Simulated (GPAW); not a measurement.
Runs of GPAW 26.7.0 on MgO2. Symmetry: Pa-3, No. 205, cubic system. The conventional cell has a = 4.829 Å, b = 4.829 Å, c = 4.829 Å, α = 90.00°, β = 90.00°, γ = 90.00°. Mg (site symmetry -3) is surrounded by 6 O at 2.07 Å. Around O (site symmetry 3) lie 1 O at 1.50 Å. The cell is a database's computed one.

```csv
task,level,potentials or basis,cell,cutoff (eV),band path,band points,data set,convergence,supercell,gap on the mesh (eV),pressure (GPa),largest force (eV/Å)
band structure,LDA,"the program's PAW data sets (release 1.2.1) made for this functional, other valence, pw",as given,800,"GXMGRX,MR",80,Mg 2,-,-,(a),(b),0.59
phonons,PBE,"GPAW PAW data sets (gpaw-data 1.2.1), pw",relaxed,680,-,-,-,density=1e-06 eigenstates=1e-09,1 × 1 × 1,3.89,0.0,-
band structure,mBEEF,"GPAW PAW data sets (gpaw-data 1.2.1), pw",as given,800,"GXMGRX,MR",60,-,-,-,4.93,2.5,0.24
band structure,GLLB-SC,"the program's PAW data sets (release 1.2.1) made for this functional, pw",as given,800,"GXMGRX,MR",60,-,-,-,6.66,-,-
```

Alike in all rows: no spin polarisation; k mesh 4 × 4 × 4; smearing fermi-dirac 0.05 eV.

Q: Estimate the missing entries.

A: (a) 3.74; (b) -3.7.

Caveats: the cutoff is short for stress and forces, so pressures can be off by a GPa or more (some runs); the LO-TO splitting is left out (some runs); the PAW data sets were made with another functional, which shifts forces and pressure a little (some runs); the GLLB-SC gap is the Kohn-Sham gap of the path plus the derivative discontinuity (some runs); a model potential gives levels but no total energy (some runs).

A k mesh can miss the band edges.

The runs don't all hold the same shells in valence.

Wall time of the runs: LDA band structure (12 atoms), 2.3 min; GLLB-SC band structure (12 atoms), 3.7 min; mBEEF band structure (12 atoms), 8 min; PBE phonon run, 30 min. They ran on one thread of AMD EPYC 7R43 (Zen 3) or Intel Xeon 6975P-C (Granite Rapids). This isn't a like-for-like benchmark. The hosts were shared with other jobs.
